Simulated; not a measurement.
The system is NbB2.

```
CELL_PARAMETERS angstrom
3.08600 0.00000 0.00000
-1.54300 2.67255 0.00000
0.00000 0.00000 3.30600
ATOMIC_POSITIONS crystal
Nb 0.00000 0.00000 0.00000
B 0.66667 0.33333 0.50000
B 0.33333 0.66667 0.50000
```

Base run:

| Quantity | Value |
| --- | --- |
| Program | unnamed code |
| Functional | PBEsol |
| Potentials or basis | all-electron LAPW, scalar-relativistic |
| Cutoff | 271 eV (chosen from the basis error) |
| Basis error allowed | 0.002 eV/atom |
| k mesh | 10 × 10 × 8 |
| Occupations | fermi-dirac, width 0.05 eV |
| Spin | no spin polarisation |
| Hubbard terms | Nb d U = 8 eV |

Its results: band gap on the k mesh none (metal or under the smearing width); pressure 3.4 GPa.

After a change of settings the same cell gave: band gap on the k mesh none (metal or under the smearing width); pressure 2.4 GPa. Which change was it?
A. hubbard terms from Nb d U = 8 eV to Nb d U = 2 eV
B. hubbard terms from Nb d U = 8 eV to none
C. hubbard terms from Nb d U = 8 eV to Nb d U = 6 eV

C.

Caveats: U is the effective U less J, on atomic orbitals that reach past the spheres; U without spin polarisation on a metal has little footing; the U is typed as a test and isn't derived for this compound; the density of states is complete only up to the lowest level of the last band computed.

Time and hardware: 5 timed runs behind this (inputs of 3 atoms) took 6 to 8.4 s of wall time each (median 8.2 s), on 2 threads of Arm Neoverse V2. Launch command: `dft run input.yaml --threads 2 --pin off --max-ram 8192MiB --backend cpu --events-out ev --progress --plain --runs-dir out`. The hosts were shared, and the program was a development build.
